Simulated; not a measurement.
# YBi₂ClO₄: random displacements

All numbers below come from DFT LDA, scalar-relativistic, plane waves, PAW. Settings: plane waves to 420 eV, k-mesh 8×8×4 (Γ-centred), Gaussian smearing 0.05 eV. Spin–orbit coupling is left out, which can shift energies with elements as heavy as these. No spin polarisation. Energies are free energies at this smearing, counted from the undisturbed cell; pressure is positive in compression.

Reference structure (as given, not relaxed at this level, and it needn't be the usual structure):

```
Y Bi Cl O
1.0
     3.84930    0.00000    0.00000
     0.00000    3.84930    0.00000
     0.00000    0.00000    8.88500
Y Bi Cl O
1 2 1 4
Direct
  0.00000 0.00000 0.00000
  0.50000 0.50000 0.71930
  0.50000 0.50000 0.28070
  0.00000 0.00000 0.50000
  0.50000 0.00000 0.84600
  0.00000 0.50000 0.84600
  0.50000 0.00000 0.15400
  0.00000 0.50000 0.15400
```

The atoms are displaced (Å, in the unstrained cell):

```csv
atom,ux,uy,uz
Y1,-0.029,-0.264,0.308
Bi2,0.006,0.337,0.085
Bi3,-0.203,-0.292,0.231
Cl4,0.031,0.262,0.352
O5,0.506,0.016,-0.376
O6,0.294,0.186,0.536
O7,-0.439,-0.178,-0.741
O8,-0.166,-0.068,-0.396
```

The cell is not strained.

(1) What are the energy change, the stress and the forces?

Answers

(1) ΔE = 1735.7 meV/atom; stress (xx, yy, zz, yz, xz, xy; compression positive) (37.83, 36.68, 13.09, 8.54, 5.83, 5.79) GPa.
| atom | Fx (eV/Å) | Fy | Fz |
| --- | --- | --- | --- |
| Y1 | -21.23 | 9.16 | -4.96 |
| Bi2 | -2.20 | -6.23 | -1.45 |
| Bi3 | -0.06 | -0.03 | -1.64 |
| Cl4 | 0.17 | 0.10 | -1.10 |
| O5 | 1.65 | 6.33 | 2.63 |
| O6 | 1.86 | -4.65 | -7.15 |
| O7 | 21.19 | 1.66 | 6.02 |
| O8 | -1.38 | -6.33 | 7.64 |

Run times: of two timed runs behind this (LDA single point; inputs of 8 atoms), the shorter needed 14 s of wall time and the longer 69 s, on 2 threads (processor not recorded). Launch command: `dft run input.yaml --threads 2 --pin off --max-ram 2560MiB --backend cpu --events-out ev --progress --plain --runs-dir out`. The program was a development build.
